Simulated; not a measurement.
A relaxation computed with an electronic-structure code, from input to last step.

```yaml
crystal:
  lattice:
    - [7.462077133, 7.462077133, 7.462077133]
    - [-7.462077133, 7.462077133, -7.462077133]
    - [-7.462077133, -7.462077133, 7.462077133]
  atoms:
    - { symbol: Ag, position: [0.75, 0.0, 0.0] }
    - { symbol: K, position: [0.75, 0.75, 0.25] }
    - { symbol: K, position: [0.0, 0.75, 0.0] }
    - { symbol: K, position: [0.75, 0.5, 0.5] }
    - { symbol: K, position: [0.0, 0.5, 0.25] }
    - { symbol: K, position: [0.25, 0.5, 0.0] }
    - { symbol: K, position: [0.75, 0.25, 0.75] }
    - { symbol: K, position: [0.0, 0.25, 0.5] }
    - { symbol: K, position: [0.25, 0.25, 0.25] }
    - { symbol: K, position: [0.5, 0.25, 0.0] }
    - { symbol: K, position: [0.0, 0.0, 0.75] }
    - { symbol: K, position: [0.25, 0.0, 0.5] }
    - { symbol: K, position: [0.5, 0.0, 0.25] }
    - { symbol: K, position: [0.25, 0.75, 0.75] }
    - { symbol: K, position: [0.5, 0.75, 0.5] }
    - { symbol: K, position: [0.5, 0.5, 0.75] }
    - { symbol: K, position: [0.25, 0.0, 0.0] }
    - { symbol: K, position: [0.25, 0.75, 0.25] }
    - { symbol: K, position: [0.5, 0.75, 0.0] }
    - { symbol: K, position: [0.25, 0.5, 0.5] }
    - { symbol: K, position: [0.5, 0.5, 0.25] }
    - { symbol: K, position: [0.75, 0.5, 0.0] }
    - { symbol: K, position: [0.25, 0.25, 0.75] }
    - { symbol: K, position: [0.5, 0.25, 0.5] }
    - { symbol: K, position: [0.75, 0.25, 0.25] }
    - { symbol: K, position: [0.0, 0.25, 0.0] }
    - { symbol: K, position: [0.5, 0.0, 0.75] }
    - { symbol: K, position: [0.75, 0.0, 0.5] }
    - { symbol: K, position: [0.0, 0.0, 0.25] }
    - { symbol: K, position: [0.75, 0.75, 0.75] }
    - { symbol: K, position: [0.0, 0.75, 0.5] }
    - { symbol: K, position: [0.0, 0.5, 0.75] }
    - { symbol: S, position: [0.5, 0.75, 0.75] }
    - { symbol: S, position: [0.5, 0.5, 0.0] }
    - { symbol: S, position: [0.75, 0.5, 0.75] }
    - { symbol: S, position: [0.5, 0.25, 0.25] }
    - { symbol: S, position: [0.75, 0.25, 0.0] }
    - { symbol: S, position: [0.0, 0.25, 0.75] }
    - { symbol: S, position: [0.5, 0.0, 0.5] }
    - { symbol: S, position: [0.75, 0.0, 0.25] }
    - { symbol: S, position: [0.0, 0.0, 0.0] }
    - { symbol: S, position: [0.25, 0.0, 0.75] }
    - { symbol: S, position: [0.75, 0.75, 0.5] }
    - { symbol: S, position: [0.0, 0.75, 0.25] }
    - { symbol: S, position: [0.25, 0.75, 0.0] }
    - { symbol: S, position: [0.0, 0.5, 0.5] }
    - { symbol: S, position: [0.25, 0.5, 0.25] }
    - { symbol: S, position: [0.25, 0.25, 0.5] }
  host:
    lattice:
      - [0.0, 3.7310385665, 3.7310385665]
      - [3.7310385665, 0.0, 3.7310385665]
      - [3.7310385665, 3.7310385665, 0.0]
    atoms:
      - { symbol: K, position: [0.75, 0.75, 0.75] }
      - { symbol: K, position: [0.25, 0.25, 0.25] }
      - { symbol: S, position: [0.0, 0.0, 0.0] }
basis:
  ecutwfc: 420
  xc_grid: 2
kpoints:
  mp_grid: { grid: [2, 2, 2], shift: [0.5, 0.5, 0.5] }
hamiltonian:
  xc: pbe
scf:
  occupations: { method: gaussian, width: 0.01 }
output:
  forces: true
  stress: false
  eigenvalues: true
  charged_corrections:
    defect_position: [0.75, 0.0, 0.0]
    epsilon: [[6.3831, 0.0, 0.0], [0.0, 6.3831, 0.0], [0.0, 0.0, 6.3831]]
relax:
  adjacent_minimum: "off"
  f_tol: 0.025
  max_steps: 45
```

```bash
dft run input.yaml --threads 4 --pin off --max-ram 6144MiB --backend cpu --events-out ev --progress --plain --runs-dir out
```

The calculation used an electronic-structure code, DFT PBE, scalar-relativistic, plane waves, PAW.

The cell holds a point defect: Ag on a K site (c), neutral.

Of 5 frames 4 are shown, positions in Å and forces in eV/Å; the SCF threshold varies from step to step.

```xyz
48
Lattice="7.4621 7.4621 7.4621 -7.4621 7.4621 -7.4621 -7.4621 -7.4621 7.4621" Properties=species:S:1:pos:R:3:forces:R:3 pbc="T T T" step=1 free_energy_over_end_meV_per_atom=4.92
Ag    5.5966    5.5966    5.5966    0.0000    0.0000    0.0000
K    -1.8655    9.3276    1.8655    0.0258    0.0096   -0.0096
K    -5.5966    5.5966   -5.5966   -0.0096   -0.0258   -0.0096
K    -1.8655    5.5966    5.5966    0.0000    0.0000    0.0000
K    -5.5966    1.8655   -1.8655    0.0096   -0.0096    0.0258
K    -1.8655    5.5966   -1.8655    0.0000    0.0000    0.0000
K    -1.8655    1.8655    9.3276    0.0258   -0.0096    0.0096
K    -5.5966   -1.8655    1.8655    0.0096    0.0258   -0.0096
K    -1.8655    1.8655    1.8655   -0.0258   -0.0096   -0.0096
K     1.8655    5.5966    1.8655    0.0096   -0.0258    0.0096
K    -5.5966   -5.5966    5.5966   -0.0096   -0.0096   -0.0258
K    -1.8655   -1.8655    5.5966    0.0000    0.0000    0.0000
K     1.8655    1.8655    5.5966    0.0096    0.0096   -0.0258
K    -9.3276    1.8655    1.8655   -0.0258    0.0096    0.0096
K    -5.5966    5.5966    1.8655   -0.0096    0.0258    0.0096
K    -5.5966    1.8655    5.5966   -0.0096    0.0096    0.0258
K     1.8655    1.8655    1.8655    0.0148    0.0148    0.0148
K    -5.5966    5.5966   -1.8655    0.0000    0.0000    0.0000
K    -1.8655    9.3276   -1.8655    0.0000    0.1820    0.0000
K    -5.5966    1.8655    1.8655    0.0148   -0.0148   -0.0148
K    -1.8655    5.5966    1.8655    0.0000    0.0000    0.0000
K     1.8655    9.3276    1.8655   -0.0148    0.0148   -0.0148
K    -5.5966   -1.8655    5.5966    0.0000    0.0000    0.0000
K    -1.8655    1.8655    5.5966    0.0000    0.0000    0.0000
K     1.8655    5.5966    5.5966    0.1820    0.0000    0.0000
K    -1.8655    1.8655   -1.8655    0.0000   -0.1820    0.0000
K    -1.8655   -1.8655    9.3276    0.0000    0.0000    0.1820
K     1.8655    1.8655    9.3276   -0.0148   -0.0148    0.0148
K    -1.8655   -1.8655    1.8655    0.0000    0.0000   -0.1820
K    -5.5966    5.5966    5.5966   -0.1820    0.0000    0.0000
K    -9.3276    1.8655   -1.8655    0.0000    0.0000    0.0000
K    -9.3276   -1.8655    1.8655    0.0000    0.0000    0.0000
S    -7.4621    3.7310    3.7310   -0.2112    0.2112    0.2112
S     0.0000    7.4621    0.0000    0.0182   -0.0139    0.0182
S    -3.7310    3.7310    7.4621    0.0139   -0.0182    0.0182
S     0.0000    3.7310    3.7310   -0.0139   -0.0182   -0.0182
S     3.7310    7.4621    3.7310    0.2112   -0.2112    0.2112
S    -7.4621   -3.7310    3.7310    0.0182    0.0139   -0.0182
S     0.0000    0.0000    7.4621    0.0182    0.0182   -0.0139
S     3.7310    3.7310    7.4621    0.2112    0.2112   -0.2112
S     0.0000    0.0000    0.0000   -0.2112   -0.2112   -0.2112
S    -3.7310   -3.7310    7.4621   -0.0182   -0.0182   -0.0139
S    -3.7310    7.4621    3.7310    0.0139    0.0182   -0.0182
S    -7.4621    3.7310   -3.7310    0.0182   -0.0182    0.0139
S    -3.7310    7.4621   -3.7310   -0.0182   -0.0139   -0.0182
S    -7.4621    0.0000    0.0000   -0.0139    0.0182    0.0182
S    -3.7310    3.7310    0.0000   -0.0182    0.0139    0.0182
S    -3.7310    0.0000    3.7310   -0.0182    0.0182    0.0139
48
Lattice="7.4621 7.4621 7.4621 -7.4621 7.4621 -7.4621 -7.4621 -7.4621 7.4621" Properties=species:S:1:pos:R:3:forces:R:3 pbc="T T T" step=2 free_energy_over_end_meV_per_atom=1.30
Ag    5.5966    5.5966    5.5966    0.0000    0.0000    0.0000
K    -1.8494    9.3432    1.8499    0.0257    0.0005   -0.0005
K    -5.6122    5.5804   -5.6122   -0.0005   -0.0257   -0.0005
K    -1.8655    5.5966    5.5966    0.0000    0.0000    0.0000
K    -5.5809    1.8499   -1.8494    0.0005   -0.0005    0.0257
K    -1.8655    5.5966   -1.8655    0.0000    0.0000    0.0000
K    -1.8494    1.8499    9.3432    0.0257   -0.0005    0.0005
K    -5.5809   -1.8494    1.8499    0.0005    0.0257   -0.0005
K    -1.8817    1.8499    1.8499   -0.0257   -0.0005   -0.0005
K     1.8811    5.5804    1.8811    0.0005   -0.0257    0.0005
K    -5.6122   -5.6122    5.5804   -0.0005   -0.0005   -0.0257
K    -1.8655   -1.8655    5.5966    0.0000    0.0000    0.0000
K     1.8811    1.8811    5.5804    0.0005    0.0005   -0.0257
K    -9.3437    1.8811    1.8811   -0.0257    0.0005    0.0005
K    -5.6122    5.6127    1.8811   -0.0005    0.0257    0.0005
K    -5.6122    1.8811    5.6127   -0.0005    0.0005    0.0257
K     1.8389    1.8389    1.8389    0.0119    0.0119    0.0119
K    -5.5966    5.5966   -1.8655    0.0000    0.0000    0.0000
K    -1.8655    9.3736   -1.8655    0.0000    0.0962    0.0000
K    -5.6232    1.8922    1.8922    0.0119   -0.0119   -0.0119
K    -1.8655    5.5966    1.8655    0.0000    0.0000    0.0000
K     1.8922    9.3010    1.8922   -0.0119    0.0119   -0.0119
K    -5.5966   -1.8655    5.5966    0.0000    0.0000    0.0000
K    -1.8655    1.8655    5.5966    0.0000    0.0000    0.0000
K     1.9115    5.5966    5.5966    0.0962    0.0000    0.0000
K    -1.8655    1.8195   -1.8655    0.0000   -0.0962    0.0000
K    -1.8655   -1.8655    9.3736    0.0000    0.0000    0.0962
K     1.8922    1.8922    9.3010   -0.0119   -0.0119    0.0119
K    -1.8655   -1.8655    1.8195    0.0000    0.0000   -0.0962
K    -5.6426    5.5966    5.5966   -0.0962    0.0000    0.0000
K    -9.3276    1.8655   -1.8655    0.0000    0.0000    0.0000
K    -9.3276   -1.8655    1.8655    0.0000    0.0000    0.0000
S    -7.5286    3.7975    3.7975   -0.1072    0.1072    0.1072
S     0.0089    7.4586    0.0089    0.0203    0.0032    0.0203
S    -3.7276    3.7221    7.4710   -0.0032   -0.0203    0.0203
S    -0.0035    3.7221    3.7221    0.0032   -0.0203   -0.0203
S     3.7975    7.3956    3.7975    0.1072   -0.1072    0.1072
S    -7.4532   -3.7276    3.7221    0.0203   -0.0032   -0.0203
S     0.0089    0.0089    7.4586    0.0203    0.0203    0.0032
S     3.7975    3.7975    7.3956    0.1072    0.1072   -0.1072
S    -0.0665   -0.0665   -0.0665   -0.1072   -0.1072   -0.1072
S    -3.7399   -3.7399    7.4586   -0.0203   -0.0203    0.0032
S    -3.7276    7.4710    3.7221   -0.0032    0.0203   -0.0203
S    -7.4532    3.7221   -3.7276    0.0203   -0.0203   -0.0032
S    -3.7399    7.4586   -3.7399   -0.0203    0.0032   -0.0203
S    -7.4655    0.0089    0.0089    0.0032    0.0203    0.0203
S    -3.7399    3.7345    0.0089   -0.0203   -0.0032    0.0203
S    -3.7399    0.0089    3.7345   -0.0203    0.0203   -0.0032
48
Lattice="7.4621 7.4621 7.4621 -7.4621 7.4621 -7.4621 -7.4621 -7.4621 7.4621" Properties=species:S:1:pos:R:3:forces:R:3 pbc="T T T" step=4 free_energy_over_end_meV_per_atom=0.06
Ag    5.5966    5.5966    5.5966    0.0000    0.0000    0.0000
K    -1.8102    9.3551    1.8380    0.0014   -0.0051    0.0051
K    -5.6240    5.5413   -5.6240    0.0051   -0.0014    0.0051
K    -1.8655    5.5966    5.5966    0.0000    0.0000    0.0000
K    -5.5691    1.8380   -1.8102   -0.0051    0.0051    0.0014
K    -1.8655    5.5966   -1.8655    0.0000    0.0000    0.0000
K    -1.8102    1.8380    9.3551    0.0014    0.0051   -0.0051
K    -5.5691   -1.8102    1.8380   -0.0051    0.0014    0.0051
K    -1.9208    1.8380    1.8380   -0.0014    0.0051    0.0051
K     1.8930    5.5413    1.8930   -0.0051   -0.0014   -0.0051
K    -5.6240   -5.6240    5.5413    0.0051    0.0051   -0.0014
K    -1.8655   -1.8655    5.5966    0.0000    0.0000    0.0000
K     1.8930    1.8930    5.5413   -0.0051   -0.0051   -0.0014
K    -9.3829    1.8930    1.8930   -0.0014   -0.0051   -0.0051
K    -5.6240    5.6518    1.8930    0.0051    0.0014   -0.0051
K    -5.6240    1.8930    5.6518    0.0051   -0.0051    0.0014
K     1.8065    1.8065    1.8065    0.0008    0.0008    0.0008
K    -5.5966    5.5966   -1.8655    0.0000    0.0000    0.0000
K    -1.8655    9.4228   -1.8655    0.0000   -0.0141    0.0000
K    -5.6556    1.9246    1.9246    0.0008   -0.0008   -0.0008
K    -1.8655    5.5966    1.8655    0.0000    0.0000    0.0000
K     1.9246    9.2685    1.9246   -0.0008    0.0008   -0.0008
K    -5.5966   -1.8655    5.5966    0.0000    0.0000    0.0000
K    -1.8655    1.8655    5.5966    0.0000    0.0000    0.0000
K     1.9608    5.5966    5.5966   -0.0141    0.0000    0.0000
K    -1.8655    1.7703   -1.8655    0.0000    0.0141    0.0000
K    -1.8655   -1.8655    9.4228    0.0000    0.0000   -0.0141
K     1.9246    1.9246    9.2685   -0.0008   -0.0008    0.0008
K    -1.8655   -1.8655    1.7703    0.0000    0.0000    0.0141
K    -5.6918    5.5966    5.5966    0.0141    0.0000    0.0000
K    -9.3276    1.8655   -1.8655    0.0000    0.0000    0.0000
K    -9.3276   -1.8655    1.8655    0.0000    0.0000    0.0000
S    -7.5937    3.8627    3.8627    0.0073   -0.0073   -0.0073
S     0.0237    7.4454    0.0237    0.0158    0.0328    0.0158
S    -3.7144    3.7073    7.4858   -0.0328   -0.0158    0.0158
S    -0.0166    3.7073    3.7073    0.0328   -0.0158   -0.0158
S     3.8627    7.3304    3.8627   -0.0073    0.0073   -0.0073
S    -7.4384   -3.7144    3.7073    0.0158   -0.0328   -0.0158
S     0.0237    0.0237    7.4454    0.0158    0.0158    0.0328
S     3.8627    3.8627    7.3304   -0.0073   -0.0073    0.0073
S    -0.1317   -0.1317   -0.1317    0.0073    0.0073    0.0073
S    -3.7547   -3.7547    7.4454   -0.0158   -0.0158    0.0328
S    -3.7144    7.4858    3.7073   -0.0328    0.0158   -0.0158
S    -7.4384    3.7073   -3.7144    0.0158   -0.0158   -0.0328
S    -3.7547    7.4454   -3.7547   -0.0158    0.0328   -0.0158
S    -7.4787    0.0237    0.0237    0.0328    0.0158    0.0158
S    -3.7547    3.7477    0.0237   -0.0158   -0.0328    0.0158
S    -3.7547    0.0237    3.7477   -0.0158    0.0158   -0.0328
48
Lattice="7.4621 7.4621 7.4621 -7.4621 7.4621 -7.4621 -7.4621 -7.4621 7.4621" Properties=species:S:1:pos:R:3:forces:R:3 pbc="T T T" step=5 free_energy_over_end_meV_per_atom=0.00
Ag    5.5966    5.5966    5.5966    0.0000    0.0000    0.0000
K    -1.8115    9.3532    1.8400   -0.0005    0.0012   -0.0012
K    -5.6221    5.5425   -5.6221   -0.0012    0.0005   -0.0012
K    -1.8655    5.5966    5.5966    0.0000    0.0000    0.0000
K    -5.5710    1.8400   -1.8115    0.0012   -0.0012   -0.0005
K    -1.8655    5.5966   -1.8655    0.0000    0.0000    0.0000
K    -1.8115    1.8400    9.3532   -0.0005   -0.0012    0.0012
K    -5.5710   -1.8115    1.8400    0.0012   -0.0005   -0.0012
K    -1.9195    1.8400    1.8400    0.0005   -0.0012   -0.0012
K     1.8911    5.5425    1.8911    0.0012    0.0005    0.0012
K    -5.6221   -5.6221    5.5425   -0.0012   -0.0012    0.0005
K    -1.8655   -1.8655    5.5966    0.0000    0.0000    0.0000
K     1.8911    1.8911    5.5425    0.0012    0.0012    0.0005
K    -9.3816    1.8911    1.8911    0.0005    0.0012    0.0012
K    -5.6221    5.6506    1.8911   -0.0012   -0.0005    0.0012
K    -5.6221    1.8911    5.6506   -0.0012    0.0012   -0.0005
K     1.8070    1.8070    1.8070   -0.0010   -0.0010   -0.0010
K    -5.5966    5.5966   -1.8655    0.0000    0.0000    0.0000
K    -1.8655    9.4188   -1.8655    0.0000    0.0019    0.0000
K    -5.6551    1.9241    1.9241   -0.0010    0.0010    0.0010
K    -1.8655    5.5966    1.8655    0.0000    0.0000    0.0000
K     1.9241    9.2690    1.9241    0.0010   -0.0010    0.0010
K    -5.5966   -1.8655    5.5966    0.0000    0.0000    0.0000
K    -1.8655    1.8655    5.5966    0.0000    0.0000    0.0000
K     1.9567    5.5966    5.5966    0.0019    0.0000    0.0000
K    -1.8655    1.7743   -1.8655    0.0000   -0.0019    0.0000
K    -1.8655   -1.8655    9.4188    0.0000    0.0000    0.0019
K     1.9241    1.9241    9.2690    0.0010    0.0010   -0.0010
K    -1.8655   -1.8655    1.7743    0.0000    0.0000   -0.0019
K    -5.6878    5.5966    5.5966   -0.0019    0.0000    0.0000
K    -9.3276    1.8655   -1.8655    0.0000    0.0000    0.0000
K    -9.3276   -1.8655    1.8655    0.0000    0.0000    0.0000
S    -7.5907    3.8597    3.8597    0.0015   -0.0015   -0.0015
S     0.0275    7.4539    0.0275    0.0002   -0.0001    0.0002
S    -3.7229    3.7036    7.4896    0.0001   -0.0002    0.0002
S    -0.0082    3.7036    3.7036   -0.0001   -0.0002   -0.0002
S     3.8597    7.3335    3.8597   -0.0015    0.0015   -0.0015
S    -7.4346   -3.7229    3.7036    0.0002    0.0001   -0.0002
S     0.0275    0.0275    7.4539    0.0002    0.0002   -0.0001
S     3.8597    3.8597    7.3335   -0.0015   -0.0015    0.0015
S    -0.1286   -0.1286   -0.1286    0.0015    0.0015    0.0015
S    -3.7585   -3.7585    7.4539   -0.0002   -0.0002   -0.0001
S    -3.7229    7.4896    3.7036    0.0001    0.0002   -0.0002
S    -7.4346    3.7036   -3.7229    0.0002   -0.0002    0.0001
S    -3.7585    7.4539   -3.7585   -0.0002   -0.0001   -0.0002
S    -7.4702    0.0275    0.0275   -0.0001    0.0002    0.0002
S    -3.7585    3.7392    0.0275   -0.0002    0.0001    0.0002
S    -3.7585    0.0275    3.7392   -0.0002    0.0002    0.0001
```

It took 110 s on 4 threads of Intel(R) Xeon(R) Platinum 8488C (Sapphire Rapids), on a shared host, peak memory 3.9 GiB.